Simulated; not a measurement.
Computed properties of EuSe

```yaml
crystal:
  lattice:
    - [0.00000, 3.06437, 3.06437]
    - [3.06437, 0.00000, 3.06437]
    - [3.06437, 3.06437, 0.00000]
  atoms:
    - { symbol: Eu, position: [0.00000, 0.00000, 0.00000] }
    - { symbol: Se, position: [0.50000, 0.50000, 0.50000] }
```

Atoms are numbered in the order listed.

Structure from Materials Project entry mp-21009 (possibly hypothetical), not relaxed further.

Semilocal functionals without a Hubbard term describe localised f shells poorly; where the shell is localised, the real material differs.

Other magnetic orders may lie lower; this is the state that the run reached.

Spin–orbit coupling is left out, though it moves levels of the heavy atoms by tenths of an eV or more.

Levels of theory: DFT, PBEsol, all-electron LAPW, scalar-relativistic; DFT, PBEsol, PAW with the program's default frozen-core files, scalar-relativistic.

For LAPW: a Γ-centred 9×9×9 k mesh, Fermi–Dirac smearing of 0.03 eV, basis error target 1 meV/atom, spin-polarised from start moments Eu1 7 μB. PAW takes a cutoff of 420 eV at this cell (files made with PBE, cores remade for this functional). The runs share mesh, smearing and spin set-up. Values come from LAPW unless marked.

```json
{
 "Pressure at this cell": "-3.18 GPa",
 "Moment of the cell": "6.98 μB",
 "Bader charges (from the PAW run)": "Eu1 +1.38, Se2 -1.38 e",
 "Moments in the spheres": "Eu1 6.89, Se2 -0.07 μB",
 "Density of states at the Fermi level (0.2 eV bin)": "0.54 states/eV per cell",
 "Volume per atom": "28.78 Å³"
}
```

(1) Band gap: what does the calculation give?

(2) Give the computed value. Löwdin charges (with 0.03 e of the cell spilling out of the atomic basis, so their sizes and signs hang on that basis).

Answers

(1) None at this level of theory (metallic, semimetallic, or a small gap that the functional closes).

(2) Eu1 0.23, Se2 -0.20 e.

Of two timed runs behind this (inputs of 2 atoms), the shorter took 16 s of wall time and the longer 33 s, on one thread of AMD EPYC 9R45 (Zen 5). Launch command: `dft run input.yaml --threads 1 --pin off --max-ram 3072MiB --backend cpu --events-out ev --progress --plain --runs-dir out`. The hosts were shared, so the times are rough. The program was a development build.
